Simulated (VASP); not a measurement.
Input of a VASP 6.6.1 run:

INCAR

```
SYSTEM = GaN
ALGO = Normal
EDIFF = 1E-6
EDIFFG = -0.02
ENCUT = 520
IBRION = 2
ISIF = 2
ISMEAR = 0
LASPH = .True.
LCHARG = .False.
LMIXTAU = .True.
LREAL = .False.
LWAVE = .False.
METAGGA = R2SCAN
NELM = 60
NSW = 40
PREC = Accurate
SIGMA = 0.05
```

File KPOINTS:

```
k-points
0
Gamma
  7 7 5
  0 0 0
```

The input POSCAR:

```
GaN
1.0
    0.2887041900     -2.2910067700     -1.9851557000
    0.0010264000      2.3726594400     -2.0668083800
    4.0957797100     -0.2876777900     -0.2897305900
Ga N
2 2
Direct
    0.4999650000      0.4933130000      0.5052870000
    0.0083630000      1.0127940000     -0.0078570000
    0.5191350000      0.5120930000      0.9935100000
    0.9790750000      0.0035080000      0.5064270000
```

Potentials or basis: VASP PAW PBE potentials, release 64 (Ga_d, N).

The run is started by

```bash
$ cat potpaw_PBE.64/Ga_d/POTCAR potpaw_PBE.64/N/POTCAR > POTCAR
$ mpirun -np 1 vasp_std > vasp.out
```

(1) What does it give for the band gap on the k mesh?

(2) Predict the energy gained by relaxing.

Answers

(1) 0.31 eV.

(2) 65.9 meV/atom.

Caveat: an odd mesh through Γ misses points on the zone boundary, where band edges often lie.

Timing: the r2SCAN relaxation behind this (4 atoms in its input) took 39 min of wall time on one MPI rank of Intel Xeon 6975P-C (Granite Rapids). The host was shared with other jobs, which can slow a run.
